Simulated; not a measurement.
## How the field gradients follow the size of the cell in Au

Reference cell: a COD entry, whose atoms a relaxation with PBE at fixed cell left in place.

```yaml
crystal:
  lattice:
    - [2.90000, 0.00000, 0.00000]
    - [-1.45000, 2.51147, 0.00000]
    - [0.00000, 0.00000, 4.88000]
  atoms:
    - { symbol: Au, position: [0.33333, 0.66667, 0.75000] }
    - { symbol: Au, position: [0.66667, 0.33333, 0.25000] }
```

Atom numbers follow the list; atoms alike are taken as one site, whose name carries the number of the first.

All values are calculated (DFT, PBE, plane waves and PAW, scalar-relativistic, 420 eV cutoff, Γ-centred 18×18×10 k-points, Fermi–Dirac smearing 0.05 eV), not measured.

The cell is scaled uniformly, and the ions relax again at each size.

```
V/V₀  Au V_zz (η)
0.94  1.71 (0.00)
0.96  1.53 (0.00)
0.98  1.34 (0.00)
1.00            ?
1.02  0.96 (0.00)
1.04  0.81 (0.00)
1.06  0.69 (0.00)
```

Q: Fill in the row for V/V₀ = 1.00 (V_zz in 10²¹ V/m²).

A: Au: 1.14 (0.00). Worked for Au: a power law through the other 6 rows, |V_zz| = 1.10 × (V/V₀)^-7.73, gives 1.10 at V/V₀ = 1.00, against 1.14 from the run (-3.0 %). Logarithmic slopes d ln|V_zz|/d ln V over the series: Au -7.7. Point charges on a uniformly scaled lattice would give −1; charge that moves in the bonds makes the difference.

The run finds no gap above 0.1 eV (a metal, or nearly one), so the gradients can move by 10 % or more with the k-mesh. Spin–orbit coupling is left out, which by the program's warning shifts gradients at and beside heavy atoms such as Au by some per cent, and by up to a factor of two.

Time and hardware: 7 timed runs behind this (inputs of 2 atoms) took 12 s of wall time each, on one thread of Arm Neoverse V1. Launch command: `dft run input.yaml --threads 1 --pin off --max-ram 3072MiB --backend cpu --events-out ev --progress --plain --runs-dir out`. The hosts were shared with other jobs. The program was a development build.
